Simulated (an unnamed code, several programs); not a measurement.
An 8-atom cell of Li5NCl2 (R-3m) from a materials database, relaxed with PBE in the unnamed code (plane waves, PAW): space group R-3m (No. 166), trigonal; conventional cell a = 3.647 Å, c = 28.792 Å, 13.82 Å³ an atom. Around Li lie 6 Cl at 2.58 Å; around Li lie 1 N at 1.91 Å and 3 Cl at 2.53 Å; around Li lie 3 N at 2.12 Å and 3 Li at 2.15 Å; around N lie 8 Li at 1.91–2.12 Å; around Cl lie 6 Li at 2.53–2.58 Å. The cell was then scaled with its shape and fractional coordinates held, which makes it stiffer than a relaxed compression. The values are computed, spin-unpolarised, and not measurements.

| V (Å³/atom) | E (meV/atom) |
| --- | --- |
| 12.989 | 7.10 |
| 13.818 | 0.00 |
| 14.233 | 1.44 |
| 14.648 | 5.58 |

Q: Pass a cubic E = c₀ + c₁u + c₂u² + c₃u³, with u = V − 13.922 Å³, through these points.

A: c₀ = 0.08, c₁ = +1.717, c₂ = 8.871, c₃ = -1.1063 (meV and Å³).

Q: Where is the minimum, and what bulk modulus follows?

A: dE/du = 0 at u = -0.095, so V₀ = 13.83 Å³. B = V₀ d²E/dV² = 13.83 × (2c₂ + 6c₃u) = 13.83 × 18.373 = 254 meV/Å³, and 1 meV/Å³ is 0.16022 GPa: 41 GPa. A third-order Birch-Murnaghan fit to all five points gives 13.83 Å³ and 40 GPa.

Q: Predict the energy and the pressure at the withheld volume, 13.404 Å³.

A: With u = -0.518: E ≈ 1.72 meV and P = −dE/dV ≈ +1.34 GPa. The run gives 1.72 meV and, from its stress, +1.34 GPa.

Run times: 5 of the runs behind this (PBE single point; inputs of 8 atoms) took 2 to 2.3 s of wall time each (median 2.1 s), on 2 threads of Arm Neoverse V2. Launch command: `dft run input.yaml --threads 2 --pin off --max-ram 3686MiB --backend cpu --events-out ev --progress --plain --runs-dir out`. The hosts were shared, and the unnamed code was a development build.
